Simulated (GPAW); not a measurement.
Runs of GPAW 26.7.0 on GaN. The structure is hexagonal, space group P6_3mc (No. 186). The conventional cell has a = 3.180 Å, b = 3.180 Å, c = 5.166 Å, α = 90.00°, β = 90.00°, γ = 120.00°. Ga (site symmetry 3m) has 4 N at 1.94 to 1.95 Å as nearest neighbours. N (site symmetry 3m) has 4 Ga at 1.94 to 1.95 Å as nearest neighbours. 

```tsv
task	level	potentials or basis	cell	k mesh	cutoff (eV)	smearing	response ecut	frequency	extrapolate	vertex	qp bands	other keys	mesh quality	gap on the mesh (eV)	pressure (GPa)	relaxed volume (Å³/atom)	largest force (eV/Å)
relaxation of cell and atoms	PBEsol+D3(BJ)	PAW data sets generated in the run's folder for this functional, pw	relaxed	7 × 7 × 4	800	fermi-dirac 0.05 eV	-	-	-	-	-	-	not flagged	1.86	-0.1	11.63	0.02
hybrid scf	TPSSh	GPAW PAW data sets (gpaw-data 1.2.1), pw	as given	4 × 4 × 2	550	fermi-dirac 0.001 eV	-	-	-	-	-	-	coarse	2.67	-	-	-
relaxation of cell and atoms	BLYP+D3	PAW data sets generated in the run's folder for this functional, pw	relaxed	7 × 7 × 4	800	fermi-dirac 0.05 eV	-	-	-	-	-	-	not flagged	(a)	0.1	12.04	0.01
one-shot levels on a semilocal density	r2SCAN	GPAW PAW data sets (gpaw-data 1.2.1), pw	as given	6 × 6 × 3	550	fermi-dirac 0.05 eV	-	-	-	-	-	several, not listed	coarse	2.49	-	-	-
relaxation of cell and atoms	OLYP+D4	PAW data sets generated in the run's folder for this functional, pw	relaxed	7 × 7 × 4	800	fermi-dirac 0.05 eV	-	-	-	-	-	-	not flagged	2.29	-0.2	(c)	0.01
single point	LDA	the program's PAW data sets (release 1.2.1) made for this functional, pw	as given	8 × 8 × 4	600	fermi-dirac 0.01 eV	-	-	-	-	-	-	not flagged	2.08	-2.7	-	(b)
```

Alike in all rows: no spin polarisation.

Estimate the missing entries.

(a) 1.73; (b) 0.17; (c) 11.27.

Caveats: some runs use coarse meshes; the data sets keep Ga 3d, Li 1s and Be 1s frozen, and some such compounds lay over 1.5 % in volume off other programs (some runs); the real-space grid changes only in steps as the cell moves (some runs); the PAW data sets were made with another functional, which shifts forces and pressure a little (some runs); exact exchange converges slowly with the k mesh, and this mesh is small (some runs); the scaled meta-GGA exchange is a class typed in the script (some runs); energy and the plain gap are those of the semilocal run (some runs); the hybrids' values are one shot on its orbitals and mesh (some runs).

A k mesh can miss the band edges, and the runs leave out spin-orbit coupling on Ga.

Runs at the PBE level aren't shown here.

Timing: 6 timed runs behind this (inputs of 4 atoms) needed 9.5 s to 17 min of wall time each (median 2.9 min), on one thread of various Arm Neoverse and Intel Xeon processors. For example: LDA single point, 9.5 s; PBEsol+D3(BJ) cell relaxation, 81 s; BLYP+D3 cell relaxation, 2.1 min; OLYP+D4 cell relaxation, 3.7 min. Each time covers all that its run computed. The hosts were shared, so the times are rough.
